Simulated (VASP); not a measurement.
# PtS (P4_2/mmc) in VASP: settings compared, part 2 of 2

VASP 6.6.1. Earlier steps stand in the parts before.

### Step 3. Band structure, PBEsol

The input, INCAR:

```
ALGO = Normal
EDIFF = 1E-6
ENCUT = 520
GGA = PS
ISIF = 2
ISMEAR = 0
LASPH = T
LCHARG = F
LMAXMIX = 4
LREAL = F
LWAVE = F
NELM = 60
PREC = Accurate
SIGMA = 0.02
```

The input, KPOINTS:

```
k-points
0
Gamma
  8 8 6
```

The input, POSCAR:

```
PtS
1.0
    3.4944617300      0.0000000000      0.0000000000
    0.0000000000      3.4944617300      0.0000000000
    0.0000000000      0.0000000000      6.1162938900
Pt S
2 2
Direct
    0.0000000000      0.5000000000      0.0000000000
    0.5000000000      0.0000000000      0.5000000000
    0.0000000000      0.0000000000      0.2500000000
    0.0000000000      0.0000000000      0.7500000000
```

The input, KPOINTS_OPT:

```
path GXMGZRAZ,XR,MA
15
line-mode
reciprocal
 0.0000000000  0.0000000000  0.0000000000  G
 0.0000000000  0.5000000000  0.0000000000  X

 0.0000000000  0.5000000000  0.0000000000  X
 0.5000000000  0.5000000000  0.0000000000  M

 0.5000000000  0.5000000000  0.0000000000  M
 0.0000000000  0.0000000000  0.0000000000  G

 0.0000000000  0.0000000000  0.0000000000  G
 0.0000000000  0.0000000000  0.5000000000  Z

 0.0000000000  0.0000000000  0.5000000000  Z
 0.0000000000  0.5000000000  0.5000000000  R

 0.0000000000  0.5000000000  0.5000000000  R
 0.5000000000  0.5000000000  0.5000000000  A

 0.5000000000  0.5000000000  0.5000000000  A
 0.0000000000  0.0000000000  0.5000000000  Z

 0.0000000000  0.5000000000  0.0000000000  X
 0.0000000000  0.5000000000  0.5000000000  R

 0.5000000000  0.5000000000  0.0000000000  M
 0.5000000000  0.5000000000  0.5000000000  A
```

Potentials or basis: VASP PAW PBE potentials, release 64 (Pt, S).

Launch:

```bash
$ cat potpaw_PBE.64/Pt/POTCAR potpaw_PBE.64/S/POTCAR > POTCAR
$ mpirun -np 1 vasp_std > vasp.out
```

OUTCAR:

```text
EDIFF = 1E-6
   ENCUT = 520
   GGA = PS
   ISIF = 2
   ISMEAR = 0
   LASPH = T
   LREAL = F
   NELM = 60
   PREC = Accurate

 ion  position               nearest neighbor table
   1  0.000  0.500  0.000-   3 2.32   4 2.32   3 2.32   4 2.32
   2  0.500  0.000  0.500-   3 2.32   4 2.32   3 2.32   4 2.32
   3  0.000  0.000  0.250-   1 2.32   2 2.32   1 2.32   2 2.32
   4  0.000  0.000  0.750-   1 2.32   2 2.32   1 2.32   2 2.32

  LATTYP: Found a simple tetragonal cell.
 ALAT       =     3.4944617300
 C/A-ratio  =     1.7502821214

  Lattice vectors:

 A1 = (   3.4944617300,   0.0000000000,   0.0000000000)
 A2 = (   0.0000000000,   3.4944617300,   0.0000000000)
 A3 = (   0.0000000000,   0.0000000000,   6.1162938900)

Analysis of symmetry for initial positions (statically):
=====================================================================
 Subroutine PRICEL returns:
[... 175 lines left out ...]
  free energy    TOTEN  =       -24.46896306 eV

  energy without entropy =      -24.46896306  energy(sigma->0) =      -24.46896306

 E-fermi :   6.6952     XC(G=0): -11.0348

 val. band max:        6.5737145897   @ k =   0.5000   0.5000   0.0000
 cond. band min:       6.9287457027   @ k =   0.5000   0.5000   0.0000
 fundamental gap:      0.3550311129
 Fermi energy:         6.6951704270

 k-point     1 :       0.0000    0.0000    0.0000
  band No.  band energies     occupation
      1      -8.8335      2.00000
      2      -6.6750      2.00000
      3      -2.2820      2.00000
      4       0.2889      2.00000
      5       0.2889      2.00000
      6       2.2784      2.00000
[... 541 lines left out ...]
     19       9.2233      0.00000
     20      12.6111      0.00000

 [... further k-points ...]

------------------------ aborting loop because EDIFF is reached ----------------------------------------

  FORCE on cell =-STRESS in cart. coord.  units (eV):
  Direction    XX          YY          ZZ          XY          YZ          ZX
  --------------------------------------------------------------------------------------
  -------------------------------------------------------------------------------------
  Total       -1.2236192     -1.2236192     -1.8938793      0.0000000      0.0000000      0.0000000
  in kB      -26.2487092    -26.2487092    -40.6269248      0.0000000      0.0000000      0.0000000
  external PRESSURE =     -31.0414478 kB  Pullay stress =       0.0000000 kB

 VOLUME and BASIS-vectors are now :
 -----------------------------------------------------------------------------
  energy-cutoff  :      520.00
  volume of cell :       74.69
      direct lattice vectors                 reciprocal lattice vectors
     3.494461730  0.000000000  0.000000000     0.286167106  0.000000000  0.000000000
     0.000000000  3.494461730  0.000000000     0.000000000  0.286167106  0.000000000
     0.000000000  0.000000000  6.116293890     0.000000000  0.000000000  0.163497703

 POSITION                                       TOTAL-FORCE (eV/Angst)
 -----------------------------------------------------------------------------------
      0.00000      1.74723      0.00000         0.000000      0.000000     -0.000000
      1.74723      0.00000      3.05815         0.000000      0.000000     -0.000000
      0.00000      0.00000      1.52907         0.000000      0.000000      0.000000
      0.00000      0.00000      4.58722         0.000000      0.000000     -0.000000
 -----------------------------------------------------------------------------------
    total drift:                                0.000000      0.000000      0.000000

  FREE ENERGIE OF THE ION-ELECTRON SYSTEM (eV)
  ---------------------------------------------------
  free  energy   TOTEN  =       -24.4689630588 eV

  energy  without entropy=      -24.4689630588  energy(sigma->0) =      -24.46896306
```

OSZICAR:

```text
N       E                     dE             d eps       ncg     rms          rms(c)
DAV:   1     0.182289138833E+03    0.18229E+03   -0.15422E+04  2400   0.146E+03
DAV:   2    -0.147404109677E+02   -0.19703E+03   -0.18624E+03  2816   0.280E+02
DAV:   3    -0.253884385342E+02   -0.10648E+02   -0.10367E+02  3008   0.637E+01
[... 30 lines left out ...]
DAV:   9     0.335641035120E+04   -0.59614E-06     1672
       N       E                     dE             ncg
DAV:   1     0.482454543158E+05   -0.15746E+05      600
DAV:   2     0.455339419163E+05   -0.27115E+04      688
DAV:   3     0.453991677340E+05   -0.13477E+03      740
DAV:   4     0.453965118692E+05   -0.26559E+01      712
DAV:   5     0.453964549604E+05   -0.56909E-01      736
DAV:   6     0.453964536555E+05   -0.13048E-02      716
DAV:   7     0.453964536186E+05   -0.36950E-04      744
DAV:   8     0.453964536178E+05   -0.80973E-06      436
```

stdout:

```text
POSCAR found type information on POSCAR PtS
 POSCAR found :  2 types and       4 ions
 scaLAPACK will be used
 -----------------------------------------------------------------------------
|                                                                             |
|                                                                             |
|     You enforced a specific xc type in the INCAR file but a different       |
|     I HOPE YOU KNOW WHAT YOU ARE DOING!                                     |
|                                                                             |
 -----------------------------------------------------------------------------

 LDA part: xc-table for (Slater+PW92), standard interpolation
 POSCAR, INCAR and KPOINTS ok, starting setup
 FFT: planning ... GRIDC
 FFT: planning ... GRID_SOFT
 FFT: planning ... GRID
 WAVECAR not read
 entering main loop
 Start KPOINTS_OPT (optional k-point list driver)
k-point batch [1-60\135]
k-point batch [61-120\135]
k-point batch [121-135\135]
```

Results:

| Property | Result |
| --- | --- |
| Free energy | -24.4690 eV |
| Pressure | -3.1 GPa |
| Band gap on the k mesh | 0.36 eV, direct |
| Band gap along the path | 0.35 eV, direct |

Levels at the corners of the path, in eV from the valence-band top:
```tsv
point	band 14	band 15	band 16	band 17	band 18	band 19
Γ	-1.92	-1.81	-1.48	3.39	3.39	3.54
X	-0.94	-0.43	-0.36	1.29	2.60	2.73
X	-0.94	-0.43	-0.36	1.29	2.60	2.73
M	-1.88	0.00	0.00	0.35	1.25	4.20
M	-1.88	0.00	0.00	0.35	1.25	4.20
Γ	-1.92	-1.81	-1.48	3.39	3.39	3.54
Γ	-1.92	-1.81	-1.48	3.39	3.39	3.54
Z	-1.97	-0.33	-0.33	1.45	1.45	5.58
Z	-1.97	-0.33	-0.33	1.45	1.45	5.58
R	-1.86	-1.81	-0.52	2.03	3.44	3.76
R	-1.86	-1.81	-0.52	2.03	3.44	3.76
A	-1.12	-0.21	-0.21	1.62	1.62	3.29
A	-1.12	-0.21	-0.21	1.62	1.62	3.29
Z	-1.97	-0.33	-0.33	1.45	1.45	5.58
X	-0.94	-0.43	-0.36	1.29	2.60	2.73
R	-1.86	-1.81	-0.52	2.03	3.44	3.76
M	-1.88	0.00	0.00	0.35	1.25	4.20
A	-1.12	-0.21	-0.21	1.62	1.62	3.29
```

Caveat: the PAW data sets were made with another functional, which shifts forces and pressure a little; spin-orbit coupling is left out, which moves the levels of the heavy elements. As with any semilocal functional, this PBEsol gap is likely too small.
